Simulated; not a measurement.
Crystal: CuO.

```xyz
4
Lattice="2.3446 -1.7134 0.0000 2.3446 1.7134 0.0000 -0.8605 0.0000 5.0594" Properties=species:S:1:pos:R:3 pbc="T T T"
Cu    1.1723    0.8457    0.0000
Cu    0.7420   -0.8457    2.5297
O     2.0724   -0.2841    1.2836
O     1.6421    0.2841    3.8133
```

- Program: an electronic-structure code
- Task: single point
- Functional: PBE
- Potentials or basis: built-in PAW
- Cutoff: 420 eV (not typed: the program's choice for these potentials)
- k mesh: 10 × 10 × 5
- Occupations: fermi-dirac, width 0.05 eV
- Spin: no spin polarisation

On this cell: pressure 5.7 GPa; largest force 0.759 eV/Å; band gap on the k mesh none (metal or under the smearing width).

The same run follows on a disturbed copy (atoms moved at random, drawn with an rms of 0.05 Å):

```xyz
4
Lattice="2.3446 -1.7134 0.0000 2.3446 1.7134 0.0000 -0.8605 0.0000 5.0594" Properties=species:S:1:pos:R:3 pbc="T T T"
Cu    1.1664    0.8079   -0.0241
Cu    0.7738   -0.8528    2.5159
O     2.0676   -0.2642    1.3205
O     1.6698    0.2901    3.8358
```

Task: What does the disturbed cell give?

Result: The energy (extrapolated to zero smearing) moves by +16.1 meV/atom; pressure 6.7 GPa; largest force 1.283 eV/Å; band gap on the k mesh none (metal or under the smearing width).

Forces on the atoms (eV/Å):
```
Cu  -0.694  0.483  0.684
Cu  -0.888 -0.292  0.800
O    0.903  0.256 -0.875
O    0.680 -0.447 -0.609
```

Stress tensor (GPa, compression positive):
```
 7.04  0.30 -2.80
 0.30  7.03 -0.58
-2.80 -0.58  6.17
```

Caveats: the run has no spin polarisation; semilocal functionals often make such compounds metallic where correlation or magnetic order opens a gap, which also shifts bond lengths.

Time and hardware: of two timed runs behind this (PBE single point; inputs of 4 atoms), the shorter needed 7.1 s of wall time and the longer 11 s, on 2 threads of Intel Xeon Platinum 8259CL (Skylake/Cascade Lake). Launch command: `dft run input.yaml --threads 2 --pin off --max-ram 5120MiB --backend cpu --events-out ev --progress --plain --runs-dir out`. The hosts were shared with other jobs. The program was a development build.
